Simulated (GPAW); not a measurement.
## RbCdF3 in GPAW: convergence with k mesh

The system is RbCdF3.

```
CELL_PARAMETERS angstrom
4.42498 0.00000 0.00000
0.00000 4.42498 0.00000
0.00000 0.00000 4.42498
ATOMIC_POSITIONS crystal
Cd 0.50000 0.50000 0.50000
Rb 0.00000 0.00000 0.00000
F 0.50000 0.50000 0.00000
F 0.50000 0.00000 0.50000
F 0.00000 0.50000 0.50000
```

The cell comes from a database or a generator and needn't be the stable form of this composition.

```yaml
Program: GPAW 26.7.0
Task: convergence study
Functional: PBE
Potentials_or_basis: GPAW PAW data sets (gpaw-data 1.2.1)
Cutoff: 800 eV
Basis: pw
k_mesh: 2 × 2 × 2
Occupations: fermi-dirac, width 0.05 eV
Spin: no spin polarisation
```

These are the settings of the first run; the series varies k mesh, with any setting tied to it.

Hardware: 1 thread of Arm Neoverse V1, on a shared host.

Problem. The values tried are 2 × 2 × 2, 3 × 3 × 3, 4 × 4 × 4, 5 × 5 × 5, 6 × 6 × 6, 7 × 7 × 7, 8 × 8 × 8, loosest first. From which on does the energy stay within 1 meV/atom of the tightest run that finished?

Solution. From 3 × 3 × 3 on.

| k mesh | energy less the tightest run, at zero smearing (meV/atom) | gap on the mesh (eV) | SCF cycles | CPU time (s) | peak memory (GiB) |
| --- | --- | --- | --- | --- | --- |
| 2 × 2 × 2 | -2.09 | 3.154 | 10 | 16 | 0.19 |
| 3 × 3 × 3 | 0.14 | 3.711 | 10 | 16 | 0.19 |
| 4 × 4 × 4 | -0.01 | 3.154 | 10 | 31 | 0.21 |
| 5 × 5 × 5 | 0.07 | 3.374 | 10 | 32 | 0.21 |
| 6 × 6 × 6 | 0.01 | 3.154 | 10 | 60 | 0.25 |
| 7 × 7 × 7 | 0.02 | 3.269 | 10 | 60 | 0.25 |
| 8 × 8 × 8 | 0.00 | 3.154 | 10 | 100 | 0.3 |

Not settled before the last step: the gap on the mesh (to 0.01 eV). Meshes of other sizes hit other points, so gaps and Fermi surfaces needn't settle smoothly. The tightest run that finished is the yardstick and may itself not be fully converged.
